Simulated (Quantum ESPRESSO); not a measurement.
**Ti3In under changes of volume**

One of the cells (17.949 Å³/atom); the others are scaled copies at fixed shape and fractional positions:

```
CELL_PARAMETERS angstrom
4.15623 0.00000 0.00000
0.00000 4.15623 0.00000
0.00000 0.00000 4.15623
ATOMIC_POSITIONS crystal
In 0.00000 0.00000 0.00000
Ti 0.50000 0.50000 0.00000
Ti 0.50000 0.00000 0.50000
Ti 0.00000 0.50000 0.50000
```

The cell comes from a database or a generator and needn't be the stable form of this composition.

| Quantity | Value |
| --- | --- |
| Program | Quantum ESPRESSO 7.5 |
| Functional | r2SCAN |
| Potentials or basis | SG15 PBE 1.2 |
| Cutoff | 952 eV |
| Density cutoff | 3810 eV |
| k mesh | 5 × 5 × 5 |
| Occupations | fermi-dirac, width 0.05 eV |
| Spin | no spin polarisation |

| volume (Å³/atom) | energy over the lowest point (meV/atom) | pressure (GPa) |
| --- | --- | --- |
| 16.872 | 14.12 | 5.9 |
| 17.231 | 4.06 | 3.1 |
| 17.590 | 0.00 | 0.5 |
| 17.949 | ? | ? |
| 18.308 | 7.67 | -3.9 |
| 18.667 | 18.46 | -5.8 |
| 19.026 | 33.33 | -7.5 |

Q: What does the run at 17.949 Å³/atom give?

A: Energy over the lowest point 1.36 meV/atom; pressure -1.8 GPa.

Worked out: A Birch-Murnaghan fit of order 3 (a polynomial in V^(-2/3)) to the other rows has its minimum at 17.67 Å³/atom with B0 = V·E''(V) = 117 GPa and B' = 3.7. It gives 1.36 meV/atom at 17.949 Å³/atom, against the run's 1.36, and -dE/dV = -1.7 GPa, against -1.8.

Energies are extrapolated to zero smearing.

Caveats: the potentials were made for another functional, which shifts forces and pressure.

Run times: 7 timed runs behind this (r2SCAN single point; inputs of 4 atoms) took 96 s to 2.7 min of wall time each (median 2.3 min), on 4 MPI ranks of AMD EPYC 9R45 (Zen 5). Launch command: `OMP_NUM_THREADS=1 mpirun -n 4 pw.x -nk 2 -in pw.in > pw.out`. The hosts were shared with other jobs.
